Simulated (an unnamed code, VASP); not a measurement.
# Cross-check of Pd between VASP and the unnamed code, part 2 of 2

One calculation is typed for both programs; each brings its own data sets. How far apart do they land? The cell is taken from a series of runs on this material, whose earlier steps may have relaxed, scaled, displaced or heated it; both programs get it as it stands.

VASP 6.6.1 and the unnamed code.

So far: The starting structure; the unnamed code: relaxation of cell and atoms, LDA, spin-orbit coupling.

**3. VASP: relaxation of cell and atoms, LDA, spin-orbit coupling**

Level of this step: VASP Kohn-Sham DFT of a periodic cell, LDA, spin-orbit coupling, VASP PAW LDA potentials, recommended; plane waves and PAW (Pd) (VASP).

The same cell, functional (in two slightly different forms), mesh and smearing now go to VASP, with its own data sets.

Lines of VASP's logs that name or quote its potential files are left out.

INCAR reads:

```
SYSTEM = Pd
PREC = Accurate ; ENCUT = 600
EDIFF = 1E-6 ; ISMEAR = 0
SIGMA = 0.1 ; LREAL = .False.
LASPH = .True. ; NELM = 150
ALGO = Fast ; ISIF = 3
LWAVE = .False. ; LCHARG = .False.
LNONCOLLINEAR = .True. ; MAGMOM = 0 0 0
LORBIT = 11 ; LSORBIT = .True.
GGA_COMPAT = .False. ; LORBMOM = .True.
LMAXMIX = 4 ; GGA = CA
IBRION = 2 ; NSW = 70
EDIFFG = -0.01
```

POSCAR reads:

```
Pd
1.0
    0.0000000000      1.9465000000      1.9465000000
    1.9465000000      0.0000000000      1.9465000000
    1.9465000000      1.9465000000      0.0000000000
Pd
1
Direct
    0.0000000000      0.0000000000      0.0000000000
```

KPOINTS reads:

```
Automatic mesh
0
Gamma
  14 14 14
  0 0 0
```

PAW data sets: Pd (LDA family, release 64).

On the command line:

```bash
$ mpirun -np 1 vasp_ncl > vasp.out
```

Numbers of over 12 decimals in the logs are rounded to 6 here.

Output:

```text
[banner, memory and clock lines left out]
POSCAR found type information on POSCAR Pd
 POSCAR found :  1 types and       1 ions
 LDA part: xc-table for (Slater(with rela. corr.)+CA(PZ))
 , standard interpolation
 POSCAR, INCAR and KPOINTS ok, starting setup
 FFT: planning ... GRIDC
 FFT: planning ... GRID_SOFT
 FFT: planning ... GRID
 WAVECAR not read
 entering main loop
N       E                     dE             d eps       ncg     rms          rms(c)
DAV:   1     0.593843041909E+02    0.59384E+02   -0.54700E+03  3744   0.121E+03
DAV:   2    -0.568436907343E+01   -0.65069E+02   -0.61035E+02  3970   0.262E+02
DAV:   3    -0.686402195497E+01   -0.11797E+01   -0.11620E+01  4354   0.378E+01
DAV:   4    -0.687295374372E+01   -0.89318E-02   -0.89291E-02  4204   0.325E+00
DAV:   5    -0.687310115474E+01   -0.14741E-03   -0.14741E-03  4278   0.419E-01    0.828E+00
RMM:   6    -0.653784838178E+01    0.33525E+00   -0.63783E-01  3744   0.869E+00    0.394E+00
RMM:   7    -0.652544705757E+01    0.12401E-01   -0.85645E-03  3744   0.120E+00    0.213E+00
RMM:   8    -0.652021282914E+01    0.52342E-02   -0.10875E-03  3744   0.429E-01    0.463E-01
RMM:   9    -0.652021255391E+01    0.27523E-06   -0.14958E-04  3744   0.103E-01    0.337E-02
RMM:  10    -0.652021769441E+01   -0.51405E-05   -0.26344E-05  3828   0.396E-02    0.191E-02
RMM:  11    -0.652021914840E+01   -0.14540E-05   -0.61555E-06  3247   0.167E-02    0.472E-03
RMM:  12    -0.652021914107E+01    0.73276E-08   -0.11471E-06  2879   0.953E-03
   1 F= -.65202191E+01 E0= -.65128063E+01  d E =-.652022E+01  mag=     0.0000     0.0000     0.0000
[...]
2 F= -.64851319E+01 E0= -.64784273E+01  d E =0.350873E-01  mag=     0.0000    -0.0000    -0.0000
[...]
3 F= -.65346810E+01 E0= -.65274728E+01  d E =-.144618E-01  mag=     0.0000    -0.0000     0.0000
       N       E                     dE             d eps       ncg     rms          rms(c)
DAV:   1    -0.653476435619E+01   -0.83587E-04   -0.93968E-04  4300   0.440E-01    0.614E-02
RMM:   2    -0.653468685938E+01    0.77497E-04   -0.15118E-04  3744   0.135E-01    0.180E-02
RMM:   3    -0.653468690564E+01   -0.46266E-07   -0.21485E-06  3641   0.172E-02
   4 F= -.65346869E+01 E0= -.65274816E+01  d E =-.144678E-01  mag=     0.0000    -0.0000    -0.0000
[... lines that VASP prints between these steps are left out, but for these:]
 ZBRENT: interpolating
 reached required accuracy - stopping structural energy minimisation
```

From OUTCAR (step 3):

```text
 ion  position               nearest neighbor table
   1  0.000  0.000  0.000-

The overall configuration has the point symmetry O_h .

----------------------------------------------------------------------------------------

  volume of cell :      14.7500

  direct lattice vectors                    reciprocal lattice vectors
     0.000000000  1.946500000  1.946500000    -0.256871307  0.256871307  0.256871307
     1.946500000  0.000000000  1.946500000     0.256871307 -0.256871307  0.256871307
     1.946500000  1.946500000  0.000000000     0.256871307  0.256871307 -0.256871307

 Following reciprocal coordinates:
            Coordinates               Weight
  0.000000  0.000000  0.000000      1.000000
  0.071429  0.000000  0.000000      8.000000
  0.142857  0.000000  0.000000      8.000000
  0.214286  0.000000  0.000000      8.000000
  0.285714  0.000000  0.000000      8.000000
  0.357143  0.000000  0.000000      8.000000
  0.428571  0.000000  0.000000      8.000000
  0.500000  0.000000  0.000000      4.000000
  0.071429  0.071429  0.000000      6.000000
  0.142857  0.071429  0.000000     24.000000
  0.214286  0.071429  0.000000     24.000000
  0.285714  0.071429  0.000000     24.000000
  0.357143  0.071429  0.000000     24.000000
  0.428571  0.071429  0.000000     24.000000
  0.500000  0.071429  0.000000     24.000000
 -0.428571  0.071429  0.000000     24.000000
 -0.357143  0.071429  0.000000     24.000000
 -0.285714  0.071429  0.000000     24.000000
 -0.214286  0.071429  0.000000     24.000000
 -0.142857  0.071429  0.000000     24.000000
[...]
3       7.0974      1.00000
      4       7.0974      1.00000
      5       7.4872      1.00000
      6       7.4872      1.00000
      7       8.6582      1.00000
      8       8.6582      1.00000
      9       9.6797      1.00000
     10       9.6797      1.00000
     11      10.8697      0.00000
     12      10.8697      0.00000
     13      20.3904      0.00000
     14      20.3904      0.00000
     15      27.4035      0.00000
     16      27.4035      0.00000
     17      30.9398      0.00000
     18      30.9398      0.00000

 k-point    18 :      -0.2857    0.0714    0.0000
  band No.  band energies     occupation
      1       4.8498      1.00000
      2       4.8498      1.00000
      3       7.2151      1.00000
      4       7.2151      1.00000
      5       7.6013      1.00000
      6       7.6013      1.00000
      7       7.6841      1.00000
      8       7.6841      1.00000
      9       9.1698      1.00000
     10       9.1698      1.00000
     11      10.0922      0.99716
     12      10.0922      0.99716
     13      22.9690      0.00000
     14      22.9690      0.00000
     15      28.0328      0.00000
     16      28.0328      0.00000
     17      31.7442      0.00000
     18      31.7442      0.00000

 k-point    19 :      -0.2143    0.0714    0.0000
  band No.  band energies     occupation
      1       4.5298      1.00000
      2       4.5298      1.00000
      3       6.8657      1.00000
      4       6.8657      1.00000
      5       7.4083      1.00000
      6       7.4083      1.00000
      7       7.7921      1.00000
      8       7.7921      1.00000
      9       8.7597      1.00000
     10       8.7597      1.00000
     11       9.5248      1.00000
     12       9.5248      1.00000
     13      25.5953      0.00000
     14      25.5953      0.00000
     15      28.5702      0.00000
     16      28.5702      0.00000
     17      32.4806      0.00000
     18      32.4806      0.00000

 k-point    20 :      -0.1429    0.0714    0.0000
  band No.  band energies     occupation
      1       3.8450      1.00000
      2       3.8450      1.00000
      3       6.8092      1.00000
      4       6.8092      1.00000
      5       7.3837      1.00000
      6       7.3837      1.00000
      7       7.7228      1.00000
      8       7.7228      1.00000
      9       8.6727      1.00000
     10       8.6727      1.00000
     11       9.1806      1.00000
     12       9.1806      1.00000
     13      27.8624      0.00000
     14      27.8624      0.00000
     15      28.7151      0.00000
     16      28.7151      0.00000
     17      32.2332      0.00000
     18      32.2332      0.00000

 [... further k-points ...]

------------------------ aborting loop because EDIFF is reached ----------------------------------------

  FORCE on cell =-STRESS in cart. coord.  units (eV):
  Direction    XX          YY          ZZ          XY          YZ          ZX
  --------------------------------------------------------------------------------------
  augment    73.10571    73.10571    73.10571    -0.00000    -0.00000    -0.00000
  -------------------------------------------------------------------------------------
  Total       -0.0005176     -0.0005176     -0.0005176      0.0000000      0.0000000      0.0000000
  in kB       -0.0584621     -0.0584621     -0.0584621      0.0000000      0.0000000      0.0000000
  external PRESSURE =      -0.0584621 kB  Pullay stress =       0.0000000 kB

 VOLUME and BASIS-vectors are now :
 -----------------------------------------------------------------------------
  energy-cutoff  :      600.00
  volume of cell :       14.19
      direct lattice vectors                 reciprocal lattice vectors
     0.000000000  1.921351110  1.921351110    -0.260233540  0.260233540  0.260233540
     1.921351110  0.000000000  1.921351110     0.260233540 -0.260233540  0.260233540
     1.921351110  1.921351110  0.000000000     0.260233540  0.260233540 -0.260233540

 POSITION                                       TOTAL-FORCE (eV/Angst)
 -----------------------------------------------------------------------------------
      1.92135      1.92135      0.00000         0.000000     -0.000000     -0.000000
 -----------------------------------------------------------------------------------
    total drift:                                0.000000      0.000000     -0.000000

  FREE ENERGIE OF THE ION-ELECTRON SYSTEM (eV)
  ---------------------------------------------------
  free  energy   TOTEN  =        -6.5346869056 eV

  energy  without entropy=       -6.5202762654  energy(sigma->0) =       -6.52748159

 reached required accuracy - stopping structural energy minimisation

 orbital moment (x)

 # of ion     p       d       tot
 ----------------------------------------
  1        -0.000  -0.000  -0.000
 ----------------------------------------
           -0.000  -0.000  -0.000

 orbital moment (y)

 # of ion     p       d       tot
 ----------------------------------------
  1         0.000   0.000   0.000
 ----------------------------------------
            0.000   0.000   0.000

 orbital moment (z)

 # of ion     p       d       tot
 ----------------------------------------
  1         0.000  -0.000  -0.000
 ----------------------------------------
            0.000  -0.000  -0.000

 Spin-Orbit-Coupling matrix elements

 Ion:    1  E_soc:     -0.0884814
 l=   1
     0.0000000    -0.0028275    -0.0028275
    -0.0028275     0.0000000    -0.0028275
    -0.0028275    -0.0028275     0.0000000
 l=   2
     0.0000000    -0.0023649     0.0000000    -0.0023649    -0.0095545
    -0.0023649     0.0000000    -0.0071659    -0.0023649    -0.0023886
     0.0000000    -0.0071659     0.0000000    -0.0071659     0.0000000
    -0.0023649    -0.0023649    -0.0071659     0.0000000    -0.0023886
    -0.0095545    -0.0023886     0.0000000    -0.0023886     0.0000000
 l=   3
     0.0000000     0.0000000     0.0000000     0.0000000     0.0000000     0.0000000     0.0000000
     0.0000000     0.0000000     0.0000000     0.0000000     0.0000000     0.0000000     0.0000000
     0.0000000     0.0000000     0.0000000     0.0000000     0.0000000     0.0000000     0.0000000
     0.0000000     0.0000000     0.0000000     0.0000000     0.0000000     0.0000000     0.0000000
     0.0000000     0.0000000     0.0000000     0.0000000     0.0000000     0.0000000     0.0000000
     0.0000000     0.0000000     0.0000000     0.0000000     0.0000000     0.0000000     0.0000000
     0.0000000     0.0000000     0.0000000     0.0000000     0.0000000     0.0000000     0.0000000

 total charge
# of ion       s       p       d       tot
------------------------------------------
    1        0.513   0.529   8.483   9.526

 magnetization (x)
# of ion       s       p       d       tot
------------------------------------------
    1       -0.000   0.000   0.000  -0.000

 magnetization (y)
# of ion       s       p       d       tot
------------------------------------------
    1       -0.000   0.000   0.000  -0.000

 magnetization (z)
# of ion       s       p       d       tot
------------------------------------------
    1       -0.000   0.000  -0.000  -0.000

[... 4 further parts left out ...]
```

CONTCAR:

```
Pd
   1.00000000000000
     0.0000000000000000    1.9213511098758598    1.9213511098758598
     1.9213511098758598    0.0000000000000000    1.9213511098758598
     1.9213511098758598    1.9213511098758598    0.0000000000000000
  Pd
     1
Direct
     0.0000000000000000    0.0000000000000000    1.0000000000000000
```

**4. Differences**

Known differences besides the potentials themselves: spin-orbit coupling enters by fully relativistic files in the unnamed code and inside the spheres in VASP; the two LDA forms differ slightly; the data sets hold 18 valence electrons in the unnamed code (on its fully relativistic PAW (standard-fr) files) and 10 in VASP; the cutoff is 420 eV in the unnamed code and 600 eV in VASP; VASP's log shows a relativistic correction to its local exchange, the unnamed code's none; the unnamed code adds a Pulay correction to the stress that steers its cell, VASP none. Total energies have different zeros and are not compared.

The two programs side by side:

| quantity | unnamed code | VASP | difference |
| --- | --- | --- | --- |
| volume (Å³) | 14.17 | 14.19 | -0.11 % |
| edge a after relaxation, in the typed setting (Å) | 2.716 | 2.717 | -0.04 % |

**5. Summary of results**

```yaml
difference_in_volume_relaxation_of_cell_and_atoms_lda_spin_orbit_coupling: -0.11 %
```

What this shows: The difference in volume is -0.11 % (relaxation of cell and atoms, LDA, spin-orbit coupling), within the 1.2 % picked in this series as the mark of a large difference, as far as the stopping tolerances let one tell. The data sets hold unlike numbers of valence electrons (18 in the unnamed code and 10 in VASP), so part of the differences may come from the potentials. How closely two codes agree says nothing of how well the functional describes the real material.

[Lines on the potential files, build, host, timing and source positions are cut from VASP's logs without a mark.]

[Logs are printed without paths, hosts, clocks, repeated set-up lines and the standing remarks that a program may print on its own settings, such as how far it seeks lower states.]

[Hosts, paths, dates, database ids (printed as entryN), source tags and the programs' standing remarks are cut or masked in the printed files.]

[VASP runs that did not converge can be left out without a line of their own.]
